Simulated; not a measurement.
**KScO2: projected DOS by orbital**

```
CELL_PARAMETERS angstrom
1.61061 0.92989 6.10781
-1.61061 0.92989 6.10781
0.00000 -1.85978 6.10781
ATOMIC_POSITIONS crystal
K 0.00000 0.00000 0.00000
Sc 0.50000 0.50000 0.50000
O 0.77383 0.77383 0.77383
O 0.22617 0.22617 0.22617
```

Atom numbers follow the list: K1, Sc2, O3, O4.

The cell is the one relaxed in the Materials Project (mp-8188), not relaxed further here; entries there can be hypothetical.

The calculation used an electronic-structure code, DFT, LDA, all-electron LAPW, scalar-relativistic.

Settings: a Γ-centred 11×11×11 k mesh, Fermi–Dirac smearing of 0.02 eV, basis error target 0.5 meV/atom, no spin polarisation.

States per eV for one atom of each kind, in 0.4 eV bins named by their centres, from the valence-band top, projected on a minimal set of Löwdin-orthogonalised atomic shells; orbitals are real harmonics on the Cartesian axes, equal curves share a column, and empty bins are left out, as is all above 6.5 eV, near the top of the computed bands.

Sc2 3d:

```
# E all dz2 dxz=dyz dx2-y2=dxy
-12.1 0.01 0.00 0.00 0.00
-11.7 0.03 0.01 0.00 0.01
-3.3 0.02 0.00 0.01 0.01
-2.9 0.26 0.02 0.05 0.07
-2.5 0.53 0.13 0.07 0.13
-2.1 0.60 0.06 0.11 0.16
-1.7 0.86 0.06 0.23 0.17
-1.3 0.49 0.21 0.08 0.06
-0.9 0.25 0.03 0.08 0.03
-0.5 0.13 0.01 0.04 0.02
-0.1 0.03 0.00 0.01 0.00
3.5 0.04 0.02 0.00 0.00
3.9 0.47 0.26 0.06 0.05
4.3 1.32 0.70 0.17 0.13
4.7 2.00 0.91 0.31 0.24
5.1 1.51 0.28 0.31 0.30
5.5 3.20 1.22 0.38 0.61
5.9 3.71 0.51 0.48 1.12
6.3 0.79 0.11 0.14 0.20
```

K1 3p:

```
# E all pz px=py
-12.1 1.90 0.01 0.94
-11.7 7.94 4.29 1.82
-11.3 2.29 0.43 0.93
-2.9 0.01 0.01 0.00
-2.5 0.03 0.02 0.01
-2.1 0.05 0.03 0.01
-1.7 0.02 0.01 0.00
-1.3 0.04 0.02 0.01
-0.9 0.02 0.01 0.01
-0.5 0.02 0.01 0.01
-0.1 0.01 0.01 0.00
5.5 0.01 0.00 0.00
5.9 0.01 0.00 0.00
6.3 0.01 0.00 0.00
```

O3 2p:

```
# E all pz px=py
-12.1 0.01 0.01 0.00
-11.7 0.05 0.02 0.01
-11.3 0.01 0.00 0.00
-3.3 0.04 0.01 0.02
-2.9 0.54 0.13 0.21
-2.5 1.27 0.50 0.38
-2.1 1.95 0.62 0.67
-1.7 1.99 0.31 0.84
-1.3 1.87 0.93 0.47
-0.9 1.75 0.41 0.67
-0.5 2.08 0.77 0.66
-0.1 1.05 0.51 0.27
3.9 0.03 0.02 0.00
4.3 0.08 0.05 0.01
4.7 0.10 0.05 0.02
5.1 0.09 0.04 0.03
5.5 0.30 0.11 0.09
5.9 0.16 0.04 0.06
6.3 0.02 0.01 0.01
```

K1 4s:

```
# E all
-12.1 0.02
-11.7 0.01
-2.9 0.02
-2.5 0.08
-2.1 0.06
-1.7 0.02
-1.3 0.03
-0.9 0.03
-0.5 0.03
-0.1 0.02
3.9 0.04
4.3 0.06
4.7 0.12
5.1 0.09
5.5 0.24
5.9 0.35
6.3 0.33
```

Cost: the run behind this (4 atoms in its input) needed 1.8 min of wall time on one thread (processor not recorded). The program was a development build.
